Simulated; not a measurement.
# Hf2Cu: competing structures

All numbers below come from an electronic-structure code, DFT PBE, scalar-relativistic, plane waves, PAW. Settings: cutoff 420 eV, Γ-centred meshes no coarser than 0.19 Å⁻¹ for metals and 0.3 Å⁻¹ for insulators (2π included), Gaussian smearing.

These are static lattice energies at zero pressure. The comparison covers the computed candidates alone. The k mesh leaves about 4 meV/atom of noise in metals. Spin–orbit coupling is left out. No run is spin-polarised.

| # | started from | space group | atoms | V (Å³/atom) | ΔE (meV/atom) | gap on mesh (eV) |
| --- | --- | --- | --- | --- | --- | --- |
| 1 | database cell | I4/mmm (No. 139) | 3 | 18.9 | 0 | 0.00 |
| 2 | AlB2 type, changed | P6/mmm (No. 191) | 3 | 18.9 | 657 | 0.00 |
| 3 | cubic Laves (C15) type | Fd-3m (No. 227) | 6 | 20.8 | 887 | 0.00 |

The lowest structure: Space group I4/mmm (No. 139), tetragonal, a = 3.181 Å, c = 11.187 Å. Hf is coordinated by 4 Cu at 2.85 Å and 8 Hf at 3.07–3.18 Å (next Hf at 3.50 Å); Cu has 8 Hf at 2.85 Å and 4 Cu at 3.18 Å. Its energy against the elements is -0.16 eV/atom. Energies over the elements count from the lowest elemental structures computed at the same level, with no empirical corrections.

```
Hf Cu
1.0
    -1.59071    1.59071    5.59348
     1.59071   -1.59071    5.59348
     1.59071    1.59071   -5.59348
Hf Cu
2 1
Direct
  0.34359 0.34359 0.00000
  0.65641 0.65641 0.00000
  0.00000 0.00000 0.00000
```

The second: Space group P6/mmm (No. 191), hexagonal, a = 4.851 Å, c = 2.786 Å. Around Hf lie 5 Hf at 2.79–2.80 Å and 6 Cu at 3.13 Å; Cu is coordinated by 2 Cu at 2.79 Å and 12 Hf at 3.13 Å.

Run times: 8 of the runs behind this took 4.4 s to 5.9 min of wall time each (median 50 s), on 1 to 8 threads of various AMD EPYC, Arm Neoverse and Intel Xeon processors (where recorded). Launch command of the longest: `dft run input.yaml --threads 1 --pin off --max-ram 2560MiB --backend cpu --events-out ev --progress --plain --runs-dir out`. Some hosts were shared with other jobs. The program was a development build.
